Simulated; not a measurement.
input.yaml

```yaml
crystal:
  lattice:
    - [2.91, 0.0, 0.0]
    - [0.0, 2.91, 0.0]
    - [0.0, 0.0, 2.91]
  atoms:
    - { symbol: Al, position: [0.0, 0.0, 0.0] }
    - { symbol: Fe, position: [0.5, 0.5, 0.5], spin: 4.0 }
basis:
  ecutwfc: 420
kpoints:
  mp_grid: { grid: [6, 6, 6] }
hamiltonian:
  xc: pbesol
scf:
  occupations: { method: gaussian, width: 0.1 }
  lower_state_search: "off"
output:
  forces: true
  stress: true
  eigenvalues: true
  populations: true
magnetization:
  spin_polarized: true
```

Run as
```bash
dft run input.yaml --threads 1 --pin off --max-ram 2560MiB --backend cpu --events-out ev --progress --plain --runs-dir out
```

All numbers below come from DFT PBEsol, scalar-relativistic, plane waves, PAW.

From the run's log, abridged:

```
Pseudopotentials: kind: paw
Pseudopotential: Al, paw, valence charge 3, recommended cutoff 420 eV (normal)
Pseudopotential: Fe, paw, valence charge 16, recommended cutoff 420 eV (normal)
Functional definition: PBEsol
Crystal: 2 atoms, lattice volume = 24.642 Å³
Basis set: ecut = 420 eV, 461 PW (Γ), exchange–correlation on 40×40×40 points (8 copies of the dense FFT grid, shifted against one another)
Bands: 16, of which v1, the nominal top of the filled ones, is band 10 counted from 1 (9 counted from 0)
Symmetry: 48 space group operations
Space group: Pm-3m (ITA 221), of the structure as read, at distance tolerance 2.9e-5 Å
Magnetic group: BNS 221.92 (UNI 1594), of the structure as read, at distance tolerance 2.9e-5 Å
k-points: 20 of 216
Initial density: superposition of atomic densities (chi_scale 0.1, normalization cell)
Starting moments: Σ|m| = 4 μB on 1 of 2 sites
Initial wavefunctions: pseudopotential atomic-orbital guess
Functional: x = pbesol(κ = 0.804, μ = 0.12345679), c = pbesol(β = 0.046)
SCF iter   1: F=—  HF=-4973.365852 eV  |F-HF|=—  |Δ(HF+E_count)|=         —  Δρ=1.00e-1 (↑1.00e-1 ↓9.22e-2) dr2=2.68e-1  dr2_m=2.05e0  M=2.353 μB ∫|m|=2.630 μB  β_m=0.30  ethr=1.41e-3  ⟨swp⟩=1.0  Hψ=3822  notcnv=0
Mixer restart at iter 1: flushing history
spin-set hold released at iteration 1 (the charge has settled, or the pull on large starting moments outlasts its swing): the magnetisation degrees of freedom join the quasi-Newton model from the next iteration; the mixer history was flushed
SCF iter   2: F=—  HF=-4973.537376 eV  |F-HF|=—  |Δ(HF+E_count)|=   1.72e-1  Δρ=8.61e-2 (↑8.61e-2 ↓8.13e-2) dr2=2.10e-1  dr2_m=1.55e0  M=2.119 μB ∫|m|=2.454 μB  β_m=0.34  ethr=1.41e-3  ⟨swp⟩=2.0  Hψ=818  notcnv=0
SCF iter   3: F=—  HF=-4973.882085 eV  |F-HF|=—  |Δ(HF+E_count)|=   3.45e-1  Δρ=5.07e-2 (↑5.07e-2 ↓1.99e-2) dr2=2.00e-1  dr2_m=2.69e-1  M=1.537 μB ∫|m|=1.923 μB  β_m=0.48  ethr=1.11e-3  ⟨swp⟩=2.5  Hψ=1073  notcnv=0  defer=5
SCF iter   4: F=—  HF=-4973.998610 eV  |F-HF|=—  |Δ(HF+E_count)|=   1.17e-1  Δρ=2.89e-2 (↑1.58e-2 ↓2.89e-2) dr2=7.09e-2  dr2_m=8.53e-2  M=0.834 μB ∫|m|=1.173 μB  β_m=0.52  ethr=1.05e-3  ⟨swp⟩=3.1  Hψ=1410  notcnv=0  defer=31
SCF iter   5: F=—  HF=-4974.026458 eV  |F-HF|=—  |Δ(HF+E_count)|=   2.78e-2  Δρ=1.14e-2 (↑1.02e-2 ↓1.14e-2) dr2=5.66e-3  dr2_m=2.21e-2  M=0.719 μB ∫|m|=0.958 μB  β_m=0.76  ethr=3.73e-4  ⟨swp⟩=1.9  Hψ=916  notcnv=0  defer=31
SCF iter   6: F=—  HF=-4974.045092 eV  |F-HF|=—  |Δ(HF+E_count)|=   1.86e-2  Δρ=1.13e-2 (↑1.13e-2 ↓6.54e-3) dr2=6.40e-3  dr2_m=1.66e-2  M=0.671 μB ∫|m|=0.741 μB  β_m=0.79  ethr=2.98e-5  ⟨swp⟩=2.0  Hψ=1278  notcnv=0  defer=34
SCF iter   7: F=—  HF=-4974.049453 eV  |F-HF|=—  |Δ(HF+E_count)|=   4.36e-3  Δρ=3.21e-3 (↑3.21e-3 ↓1.12e-3) dr2=9.51e-4  dr2_m=1.05e-3  M=0.740 μB ∫|m|=0.851 μB  β_m=0.74  ethr=2.98e-5  ⟨swp⟩=2.0  Hψ=950  notcnv=0  defer=52
SCF iter   8: F=—  HF=-4974.049799 eV  |F-HF|=—  |Δ(HF+E_count)|=   3.46e-4  Δρ=2.37e-3 (↑2.37e-3 ↓8.27e-4) dr2=5.48e-4  dr2_m=5.71e-4  M=0.741 μB ∫|m|=0.845 μB  β_m=0.87  ethr=5.01e-6  ⟨swp⟩=1.0  Hψ=592  notcnv=0  defer=54
SCF iter   9: F=—  HF=-4974.050027 eV  |F-HF|=—  |Δ(HF+E_count)|=   2.28e-4  Δρ=6.05e-4 (↑6.05e-4 ↓1.96e-4) dr2=3.88e-5  dr2_m=3.56e-5  M=0.738 μB ∫|m|=0.834 μB  β_m=0.93  ethr=2.88e-6  ⟨swp⟩=1.4  Hψ=633  notcnv=0  defer=54
SCF iter  10: F=—  HF=-4974.050062 eV  |F-HF|=—  |Δ(HF+E_count)|=   3.54e-5  Δρ=8.32e-5 (↑8.32e-5 ↓6.47e-5) dr2=8.67e-8  dr2_m=1.20e-6  M=0.738 μB ∫|m|=0.830 μB  β_m=0.97  ethr=2.04e-7  ⟨swp⟩=1.5  Hψ=663  notcnv=0  defer=54
SCF iter  11: F=-4974.050063 eV  HF=-4974.050063 eV  |F-HF|=3.04e-8  |Δ(HF+E_count)|=   5.66e-7  Δρ=7.56e-6 (↑6.57e-6 ↓7.56e-6) dr2=3.24e-8  dr2_m=3.45e-10  M=0.737 μB ∫|m|=0.830 μB  β_m=0.83  ethr=4.56e-10  ⟨swp⟩=7.7  Hψ=2830  notcnv=0
SCF iter  12: F=-4974.050063 eV  HF=-4974.050063 eV  |F-HF|=8.80e-10  |Δ(HF+E_count)|=   3.72e-9  Δρ=2.82e-6 (↑9.13e-7 ↓2.82e-6) dr2=1.17e-9  dr2_m=6.61e-10  M=0.737 μB ∫|m|=0.830 μB  ethr=1.70e-10  ⟨swp⟩=2.0  Hψ=1762  notcnv=0
SCF 1 converged in 12 iterations: F = -4974.050063 eV  dr2 = 1.17e-9
SCF converged after 12 iterations
an eigenvalue changed by more than its tolerance at an iteration that met the thresholds in force, so the SCF went on 1 time: the last check found none over its tolerance
Magnetization: 0.7374 μB (9.8687 up, 9.1313 down)
Absolute magnetization: 0.8298 μB (∫|ρ↑−ρ↓|, with the PAW one-centre terms)
Spin contamination: 0.0084 ħ² per cell (⟨S²⟩ above its minimum at these occupations)
Per-site moments (μB) at R_I (Å): [(-0.02468951, 1.03955524), (0.76416979, 1.03955524)]
Free energy (F): -4974.050063 eV
Harris-Foulkes:  -4974.050063 eV  (|F-HF|=8.80e-10)
Internal energy: -4974.040382 eV  (E = F + TS)
E sigma→0 (E₀):  -4974.045222 eV
Entropy (-TS):   -0.009680 eV (-4.840 meV/atom)
Fermi energy:    13.310312 eV
--- Per-component energies (eV) ---
  E_band       = -259.367953
  E_kinetic    = 380.062316
  E_local      = -2784.328932  (includes V_loc(G=0)·N_el)
  E_nonlocal   = 228.133412
  E_hartree    = 1200.336850
  E_xc         = -158.148539
  E_vxc        = -182.709504  (∫ρ·V_xc dr)
  E_paw        = -1789.533505  (= ΣΔE_a)
  E_vpaw       = -301.202108  (= ΣTr[D̂ρ^β])
  E_aug_tail   = 0.000778  (compensation charges beyond the density's cutoff)
  E_ewald      = -2050.761102
  E_core_change = 0.198341  (= ΣΔE_core)
  E_smearing   = -0.009680  (= −TS)
--- Forces (eV/Å), atoms counted from 1 ---
  atom   1  Al     0.00000000     0.00000000     0.00000000
  atom   2  Fe     0.00000000     0.00000000     0.00000000
--- Stress (GPa, compression-positive) ---
      -11.120818       0.000000       0.000000
        0.000000     -11.120818       0.000000
        0.000000       0.000000     -11.120818
  P = ⅓ Tr σ = -11.1208 GPa (-111.208 kbar)
--- Band table (eV; the first three rows and the last of 40) ---
  k-point 0 ↑: bands = ["-73.0969", "-39.2887", "-39.2887", "-39.2887", "3.1139", "10.9170", "10.9170", "12.9195", "12.9195", "12.9195", "19.4339", "19.4339", "19.4339", "22.4538", "22.4538", "28.1560"]
  k-point 1 ↑: bands = ["-73.0959", "-39.3020", "-39.2876", "-39.2876", "3.6196", "10.8138", "11.0543", "12.6580", "12.6580", "12.9481", "16.7393", "20.1326", "20.1326", "22.3418", "24.6940", "29.9100"]
  k-point 2 ↑: bands = ["-73.0940", "-39.3286", "-39.2855", "-39.2855", "5.0826", "9.7060", "11.3480", "12.2120", "12.2120", "13.0057", "14.5391", "21.9112", "21.9112", "22.0693", "26.5279", "27.5760"]
  k-point 19 ↓: bands = ["-72.2449", "-38.5102", "-38.5102", "-38.5102", "10.2696", "10.2696", "10.2696", "14.2945", "14.2945", "16.2840", "16.2840", "16.2840", "17.1922", "19.4889", "19.4889", "19.4889"]
--- Löwdin populations: 2 sites ---
  site symbol q [e]    m [muB]
     0     Al      3.1591    -0.0494
     1     Fe     15.6763     0.7895
  spilling = 0.008661 (of n_electrons = 19.000000)
```

Self-consistency was reached.

The run took 2.1 s on 1 thread of Arm Neoverse V1 (shared host), peak memory 0.26 GiB.

The k mesh is coarse. Only parallel moments were tried here.